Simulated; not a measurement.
# MnGa: hydrostatic pressure series

Method: DFT PBEsol, scalar-relativistic, plane waves, PAW. (420 eV cutoff, 16×16×12 k-mesh, Gaussian smearing of 0.10 eV, collinear spin)

Reference structure (relaxed):

```
Mn Ga
1.0
     2.67196    0.00000    0.00000
     0.00000    2.67196    0.00000
     0.00000    0.00000    3.57550
Mn Ga
1 1
Cartesian
  1.3360 1.3360 1.7878
  0.0000 0.0000 0.0000
```

Cell and atoms are relaxed at each pressure within the symmetry of the start, at zero temperature, so transitions that lower the symmetry aren't seen. The k-mesh given is that at zero pressure and may differ at others. a, b and c are the lengths of the cell vectors above. ΔH is E + PV over the energy at zero pressure.

```csv
P (GPa),V (Å³/atom),V/V0,a (Å),b (Å),c (Å),ΔH (eV/atom),moment (μB/cell)
-1,12.85,1.007,2.677,2.677,3.588,-0.080,2.43
0,12.76,1.000,2.672,2.672,3.575,0.000,2.42
1,?,?,?,?,?,?,?
4,12.45,0.975,2.654,2.654,3.535,0.315,2.37
12,?,?,?,?,?,?,?
25,11.27,0.883,2.589,2.589,3.364,1.862,2.18
```

Question: What stands in the row for 1 GPa?

Answer: V 12.68 Å³/atom; V/V0 0.993; a 2.667 Å; b 2.667 Å; c 3.564 Å; ΔH 0.079 eV/atom; moment 2.41 μB/cell.

Question: What stands in the row for 12 GPa?

Answer: V 11.92 Å³/atom; V/V0 0.934; a 2.624 Å; b 2.624 Å; c 3.462 Å; ΔH 0.923 eV/atom; moment 2.28 μB/cell.

Timing: 6 of the runs behind this (inputs of 2 atoms) needed 93 s to 2.1 min of wall time each (median 1.7 min), on one thread (processor not recorded). For example: PBEsol cell relaxation, 2.1 min. The program was a development build.
